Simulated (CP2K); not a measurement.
Crystal: SnSb (Stistaite).

```
Sb Sn
1.0
     4.35369    0.00000    0.00000
     2.22345    3.74311    0.00000
     2.22345    1.26539    3.52274
Sb Sn
1 1
Direct
  0.50000 0.50000 0.50000
  0.00000 0.00000 0.00000
```

Base run:

| Item | Value |
| --- | --- |
| Program | CP2K 2026.2 |
| Functional | PBE |
| Potentials or basis | POTENTIAL_UZH Sb GTH-PBE-q5, Sn GTH-PBE-q4; TZV2P-MOLOPT-PBE-GTH basis |
| Density cutoff | 6123 eV |
| k mesh | 8 × 8 × 8 |
| Occupations | fermi-dirac, width 0.05 eV |
| Spin | no spin polarisation |

Its results: band gap on the k mesh none (metal or under the smearing width); pressure 2.6 GPa.

Problem. The run is repeated on the same cell with these changes: potentials or basis from POTENTIAL_UZH Sb GTH-PBE-q5, Sn GTH-PBE-q4; TZV2P-MOLOPT-PBE-GTH basis to POTENTIAL_UZH Sb GTH-PBE-q5, Sn GTH-PBE-q4; ccGRB-D basis; basis sets from Sb TZV2P-MOLOPT-PBE-GTH-q5, Sn TZV2P-MOLOPT-PBE-GTH-q4 to Sb ccGRB-D-q5, Sn ccGRB-D-q4. What comes out?

Solution. Band gap on the k mesh none (metal or under the smearing width); pressure 3.7 GPa.

Caveats: the basis of atomic orbitals isn't converged, which shifts pressures, moduli and gaps.

Time and hardware: of two timed runs behind this (PBE single point; inputs of 2 atoms), the shorter took 15 s of wall time and the longer 37 s, on one thread of Arm Neoverse V2. Launch command: `OMP_NUM_THREADS=1 cp2k.psmp -i snsb_scf.inp -o snsb_scf.out`. The hosts were shared with other jobs, which can slow a run.
